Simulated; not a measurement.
Set up this calculation, as the native input.

```
Task                : band structure
Functional          : PBEsol
Potentials or basis : all-electron LAPW, scalar-relativistic
Cutoff              : 246 eV (chosen from the basis error)
Basis error allowed : 0.001 eV/atom
k mesh              : 7 × 7 × 7
Occupations         : fermi-dirac, width 0.05 eV
Spin                : no spin polarisation
```

YN:

```
Y N
1.0
     0.00000    2.43850    2.43850
     2.43850    0.00000    2.43850
     2.43850    2.43850    0.00000
Y N
1 1
Direct
  0.00000 0.00000 0.00000
  0.50000 0.50000 0.50000
```

The input as run:

input.yaml

```yaml
crystal:
  lattice:
    - [0.0, 2.4385, 2.4385]
    - [2.4385, 0.0, 2.4385]
    - [2.4385, 2.4385, 0.0]
  atoms:
    - { symbol: "Y", position: [0.0, 0.0, 0.0] }
    - { symbol: "N", position: [0.5, 0.5, 0.5] }
kpoints:
  mp_grid: { grid: [7, 7, 7] }
  band_path:
    path:
      - [0.0, 0.0, 0.0]
      - [0.5, 0.0, 0.5]
      - [0.5, 0.25, 0.75]
      - [0.375, 0.375, 0.75]
      - [0.0, 0.0, 0.0]
      - [0.5, 0.5, 0.5]
      - [0.625, 0.25, 0.625]
      - [0.5, 0.25, 0.75]
    npoints: 6
scf:
  occupations: { method: fermi_dirac, width: 0.05 }
hamiltonian:
  xc: pbesol
  pseudopotentials: { kind: all_electron, lapw: { basis_error: 0.001 } }
output:
  forces: true
  stress: true
  eigenvalues: true
```

Potentials or basis: all-electron LAPW, scalar-relativistic.

The run is started by

```bash
$ dft run input.yaml --threads 1 --pin off --max-ram 3072MiB --backend cpu --events-out ev --progress --plain --runs-dir out
```

It gave:

```
Pressure                : -2.0 GPa
Band gap on the k mesh  : 0.19 eV, indirect (least direct gap 0.61 eV)
Band gap along the path : 0.09 eV, indirect (least direct gap 0.48 eV)
```

Caveat: the mesh misses the band edges, which the band path finds closer together.

Run time: 7 s on 1 thread of Arm Neoverse V1, with other jobs on the host, peak memory 0.24 GiB.
